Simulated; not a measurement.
# TiSe: electron density at the nuclei under pressure

```
Ti Se
1.0
     3.55900    0.00000    0.00000
    -1.77950    3.08218    0.00000
     0.00000    0.00000    6.22000
Ti Se
2 2
Direct
  0.00000 0.00000 0.00000
  0.00000 0.00000 0.50000
  0.33333 0.66667 0.25000
  0.66667 0.33333 0.75000
```

Atom numbers follow the list: Ti1, Ti2, Se3, Se4.

Conventional cell: a = 3.559 Å, b = 3.559 Å, c = 6.220 Å, α = 90.00°, β = 90.00°, γ = 120.00°. Around Ti (atom 1) lie 6 Se at 2.58 Å. Around Se (atom 3) lie 6 Ti at 2.58 Å.

The geometry is COD entry 9008919, unchecked; take it as a test cell.

Level of theory: DFT, PBEsol, all-electron PAW with datasets made for the crystal, scalar-relativistic.

The runs use a Γ-centred 11×11×6 k mesh, Fermi–Dirac smearing of 0.05 eV, cutoff 260 eV (chosen by the program for this cell), no spin polarisation.

The contact density is the mean electron density over the nuclear volume; its changes follow the s electrons' response to bonding and compression. Changes below are taken from the unscaled cell, where it is 56679.4 e/Å³ at Ti1, 262451 e/Å³ at Se3.

Volumes at which the program chose other datasets or cutoffs are left out.

```csv
V/V(cell),P (GPa),Δρ(0) Ti1 (e/Å³),Δρ(0) Se3 (e/Å³)
0.9800,1.9,?,?
1.0000,-0.7,0.00,0.00
1.0100,-1.8,?,0.18
```

(1) Fill in "Δρ(0) Ti1 (e/Å³)" for the row "0.9800".

(2) What belongs in the row "1.0100", column "Δρ(0) Ti1 (e/Å³)"?

(3) What belongs in the row "0.9800", column "Δρ(0) Se3 (e/Å³)"?

The datasets are made afresh for each cell, so very small changes are uncertain.

Results:

(1) 0.18.

(2) -0.09.

(3) -0.35.

Run times: 3 timed runs behind this (inputs of 4 atoms) took 21 to 49 s of wall time each, on one thread of Arm Neoverse V1. Launch command: `dft run input.yaml --threads 1 --pin off --max-ram 4096MiB --backend cpu --events-out ev --progress --plain --runs-dir out`. The hosts were shared with other jobs. The program was a development build.
